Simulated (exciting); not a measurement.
# NbAl3 (I4/mmm) in exciting: reference runs

Reference runs on NbAl3: the cell as given.

All numbers are computed with exciting sodium; they aren't measurements. Logs are shortened: lines on timing, memory, paths and dates and some standing lists are left out, and cuts for length are marked.

## Step 1: The structure

It takes space group I4/mmm (No. 139, tetragonal). The conventional cell has a = 3.834 Å, b = 3.834 Å, c = 8.585 Å, α = 90.00°, β = 90.00°, γ = 90.00°. Nb (site symmetry 4/mmm) is surrounded by 12 Al at 2.71 to 2.88 Å. Al (site symmetry -4m2) is surrounded by 8 Al at 2.71 to 2.88 Å and 4 Nb at 2.88 Å. Al (site symmetry 4/mmm) is surrounded by 4 Nb at 2.71 Å and 8 Al at 2.88 Å.

The cell comes from a database or a generator and needn't be the stable form of this composition.

## Step 2: Single point, PBEsol

input.xml

```xml
<input>
  <title>NbAl3</title>
  <structure speciespath="./" tshift="false">
    <crystal scale="1">
      <basevect>-3.622572709488 3.622572709488 8.111555572046</basevect>
      <basevect>3.622572709488 -3.622572709488 8.111555572046</basevect>
      <basevect>3.622572709488 3.622572709488 -8.111555572046</basevect>
    </crystal>
    <species speciesfile="Nb.xml" rmt="2.3">
      <atom coord="0.000000000000 0.000000000000 0.000000000000"/>
    </species>
    <species speciesfile="Al.xml" rmt="2">
      <atom coord="0.250000000000 0.750000000000 0.500000000000"/>
      <atom coord="0.750000000000 0.250000000000 0.500000000000"/>
      <atom coord="0.500000000000 0.500000000000 0.000000000000"/>
    </species>
  </structure>
  <groundstate do="fromscratch" ngridk="10 10 10" rgkmax="7.8" gmaxvr="14" lmaxapw="10" lmaxmat="10" lmaxvr="8" xctype="GGA_PBE_SOL" stype="Fermi Dirac" swidth="0.00183747" nempty="18" ValenceRelativity="iora*" epsengy="1e-05" epspot="1e-05" maxscl="60" tforce="true" outputlevel="normal"/>
  <properties>
    <chargedensityplot>
      <plot3d>
        <box grid="26 26 26">
          <origin coord="0 0 0"/>
          <point coord="1 0 0"/>
          <point coord="0 1 0"/>
          <point coord="0 0 1"/>
        </box>
      </plot3d>
    </chargedensityplot>
    <elfplot>
      <plot3d>
        <box grid="26 26 26">
          <origin coord="0 0 0"/>
          <point coord="1 0 0"/>
          <point coord="0 1 0"/>
          <point coord="0 0 1"/>
        </box>
      </plot3d>
    </elfplot>
    <exccplot>
      <plot3d>
        <box grid="26 26 26">
          <origin coord="0 0 0"/>
          <point coord="1 0 0"/>
          <point coord="0 1 0"/>
          <point coord="0 0 1"/>
        </box>
      </plot3d>
    </exccplot>
  </properties>
</input>
```

Potentials or basis: all-electron LAPW+lo, shipped species files, valence relativity iora*.

On the command line:

```console
$ OMP_NUM_THREADS=1 exciting_smp
```

INFO.OUT:

```text
================================================================================
EXCITING SODIUM started
[... 10 lines left out ...]

 Lattice vectors (cartesian) :
     -3.6225727095      3.6225727095      8.1115555720
      3.6225727095     -3.6225727095      8.1115555720
      3.6225727095      3.6225727095     -8.1115555720

 Reciprocal lattice vectors (cartesian) :
     -0.0000000000      0.8672269422      0.3872984196
      0.8672269422     -0.0000000000      0.3872984196
      0.8672269422      0.8672269422     -0.0000000000

 Unit cell volume                           :     425.7928469659
 Brillouin zone volume                      :       0.5825607809

 Species :    1 (Nb)
     parameters loaded from                 :    Nb.xml
     name                                   :    niobium
     nuclear charge                         :     -41.00000000
     electronic charge                      :      41.00000000
     atomic mass                            :  169357.97030000
     muffin-tin radius                      :       2.30000000
     # of radial points in muffin-tin       :     400

     atomic positions (lattice) :
       1 :   0.00000000  0.00000000  0.00000000

 Species :    2 (Al)
     parameters loaded from                 :    Al.xml
     name                                   :    aluminium
     nuclear charge                         :     -13.00000000
     electronic charge                      :      13.00000000
     atomic mass                            :   49184.33493000
     muffin-tin radius                      :       2.00000000
     # of radial points in muffin-tin       :     300

     atomic positions (lattice) :
       1 :   0.25000000  0.75000000  0.50000000
       2 :   0.75000000  0.25000000  0.50000000
       3 :   0.50000000  0.50000000  0.00000000

 Total number of atoms per unit cell        :       4

 Spin treatment                             :    spin-unpolarised

 Number of Bravais lattice symmetries       :      16
 Number of crystal symmetries               :      16

 k-point grid                               :      10   10   10
 Total number of k-points                   :     102
 k-point set is reduced with crystal symmetries

 R^MT_min * |G+k|_max (rgkmax)              :       7.80000000
 Species with R^MT_min                      :       2 (Al)
 Maximum |G+k| for APW functions            :       3.90000000
[... 22 lines left out ...]

 Exchange-correlation type                  :      22
     PBEsol, Phys. Rev. Lett. 100, 136406 (2008)
     Generalised gradient approximation (GGA)

[... 20 lines left out ...]
+ SCF iteration number :    1                                                  +
++++++++++++++++++++++++++++++++++++++++++++++++++++++++++++++++++++++++++++++++
 Total energy                               :     -4533.11528811
 _______________________________________________________________
 Fermi energy                               :         0.35664661
 Kinetic energy                             :      4688.64142529
 Coulomb energy                             :     -9050.53753251
 Exchange energy                            :      -167.04271437
 Correlation energy                         :        -4.17646652
[... 445 lines left out ...]
 RMS change in effective potential (target) :  0.362770E-08  ( 0.100000E-04)
 Absolute change in total energy   (target) :  0.336870E-05  ( 0.100000E-04)
 Charge distance                   (target) :  0.990298E-08  ( 0.100000E-04)
 Abs. change in max-nonIBS-force   (target) :   0.00000      ( 0.500000E-04)

++++++++++++++++++++++++++++++++++++++++++++++++++++++++++++++++++++++++++++++++
| Convergency criteria checked for the last 2 iterations                       +
| Convergence targets achieved. Performing final SCF iteration                 +
++++++++++++++++++++++++++++++++++++++++++++++++++++++++++++++++++++++++++++++++
 Total energy                               :     -4545.48600360
 _______________________________________________________________
 Fermi energy                               :         0.33799492
 Kinetic energy                             :      4679.89486061
 Coulomb energy                             :     -9053.87913528
 Exchange energy                            :      -167.32127498
 Correlation energy                         :        -4.18045395

 DOS at Fermi energy (states/Ha/cell)       :        13.47418450

 Electron charges :
     core                                   :        40.00000000
     core leakage                           :         0.00413961
     valence                                :        40.00000000
     interstitial                           :         8.74901221
     charge in muffin-tin spheres :
                  atom     1    Nb          :        38.46349078
                  atom     2    Al          :        10.92143954
                  atom     3    Al          :        10.92143954
                  atom     4    Al          :        10.94461792
     total charge in muffin-tins            :        71.25098779
     total charge                           :        80.00000000

++++++++++++++++++++++++++++++++++++++++++++++++++++++++++++++++++++++++++++++++
+ Self-consistent loop stopped                                                 +
++++++++++++++++++++++++++++++++++++++++++++++++++++++++++++++++++++++++++++++++
 STATE.OUT is written

--------------------------------------------------------------------------------
- Writing atomic positions and forces                                          -
--------------------------------------------------------------------------------

 Atomic positions (lattice) :
 atom     1  Nb  :     0.00000000    0.00000000    0.00000000
 atom     2  Al  :     0.25000000    0.75000000    0.50000000
 atom     3  Al  :     0.75000000    0.25000000    0.50000000
 atom     4  Al  :     0.50000000    0.50000000    0.00000000

 Total atomic forces including IBS (cartesian) :
 atom     1  Nb  :     0.00000000    0.00000000    0.00000000
 atom     2  Al  :     0.00000000    0.00000000    0.00000000
 atom     3  Al  :     0.00000000   -0.00000000    0.00000000
 atom     4  Al  :     0.00000000    0.00000000    0.00000000

 Atomic force components including IBS (cartesian) :
 atom     1  Nb  :    -0.00000000    0.00000000   -0.00000000   HF force
                 :    -0.00000000    0.00000000    0.00000000   core correction
                 :     0.00000000    0.00000000   -0.00000000   IBS correction
 atom     2  Al  :    -0.00000000    0.00000000   -0.00000000   HF force
                 :     0.00000000    0.00000000   -0.00000000   core correction
                 :    -0.00000000    0.00000000    0.00000000   IBS correction
 atom     3  Al  :     0.00000000   -0.00000000    0.00000000   HF force
                 :    -0.00000000    0.00000000    0.00000000   core correction
                 :     0.00000000    0.00000000    0.00000000   IBS correction
 atom     4  Al  :    -0.00000000    0.00000000    0.00000000   HF force
                 :    -0.00000000    0.00000000   -0.00000000   core correction
                 :     0.00000000    0.00000000    0.00000000   IBS correction

********************************************************************************
[... 7 lines left out ...]
| EXCITING SODIUM stopped                                                      =
================================================================================
```

WARNINGS.OUT:

```text
Inversion symmetry is present. Consider using input%groundstate%solver%type = "inversionsymmetry"
```

It took 15 min on 1 thread of Arm Neoverse V2, shared host; peak memory 0.2 GiB.

What came out:

| Item | Value |
| --- | --- |
| Free energy | -123688.9797 eV |
| Band gap on the k mesh | none (metal or under the smearing width) |
| All electrons inside the program's atomic spheres | Nb 38.46; Al 10.92, 10.94 (radii Nb 2.3, Al 2.0 bohr) |

Caveat: the log's total energy holds no entropy term; the free energy is that total less TS from the occupations.
